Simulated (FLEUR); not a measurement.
**ZrB: band structure with r2SCAN**

ZrB:

```xyz
2
Lattice="0.0000 2.3250 2.3250 2.3250 0.0000 2.3250 2.3250 2.3250 0.0000" Properties=species:S:1:pos:R:3 pbc="T T T"
Zr    0.0000    0.0000    0.0000
B     2.3250    2.3250    2.3250
```

```json
{
 "Program": "FLEUR MaX-R8.1 (later development tree)",
 "Task": "band structure",
 "Functional": "r2SCAN",
 "Potentials or basis": "all-electron",
 "Basis": "FLAPW",
 "Kmax": "4.5 1/bohr",
 "k mesh": "10 × 10 × 10",
 "Occupations": "fermi-dirac, width 0.05 eV",
 "Spin": "no spin polarisation",
 "Gmax": "14 1/bohr",
 "Muffin-tin radii": "Zr 2.47, B 1.6 bohr",
 "lmax": "Zr 10, B 8",
 "lnonsphr": "Zr 10, B 8",
 "Local orbitals a species": "Zr 5, B 3",
 "Max iterations": "80",
 "Mixing factor": "0.05",
 "Mixer": "Anderson",
 "Mixer history": "30",
 "Density convergence": "0.0001 me/bohr^3"
}
```

```json
{
  "Band gap along the path": "none (metal or under the smearing width)",
  "Valence electrons inside the program's atomic spheres": "Zr 9.94; B 1.56 (radii Zr 2.47, B 1.6 bohr)"
}
```

Levels at the corners of the path, in eV from the Fermi level:
```
point  band 6  band 7  band 8  band 9  band 10  band 11
    Γ    2.18    2.18    2.18    3.87     3.87     3.99
    X   -1.08   -0.42    2.65    2.65     5.68     7.37
    W   -1.04   -1.04   -1.04    5.54     5.54     7.39
    K   -1.82   -0.81    0.25    3.44     6.47     7.73
    Γ    2.18    2.18    2.18    3.87     3.87     3.99
    L   -4.05   -1.50   -1.50    6.17     6.17     7.87
    U   -1.82   -0.81    0.25    3.44     6.47     7.73
    W   -1.04   -1.04   -1.04    5.54     5.54     7.39
    L   -4.05   -1.50   -1.50    6.17     6.17     7.87
    K   -1.82   -0.81    0.25    3.44     6.47     7.73
    U   -1.82   -0.81    0.25    3.44     6.47     7.73
    X   -1.08   -0.42    2.65    2.65     5.68     7.37
```

Core levels (eV from the Fermi level):
```csv
atom,levels
1 Zr,"1s1/2 -17810.4, 2s1/2 -2460.4, 2p1/2 -2251.1, 2p3/2 -2165.3, 3s1/2 -396.6, 3p1/2 -318.7, 3p3/2 -305.1, 3d3/2 -168.0, 3d5/2 -165.5"
2 B,1s1/2 -171.7
```

Run time: 47 s on 1 thread of AMD EPYC 7R43 64-Core Processor (Zen 3), on a shared host, peak memory 0.07 GiB.

Caveat: the meta-GGA is that of a development version, with a GGA for the radial functions and cores and without core tails.
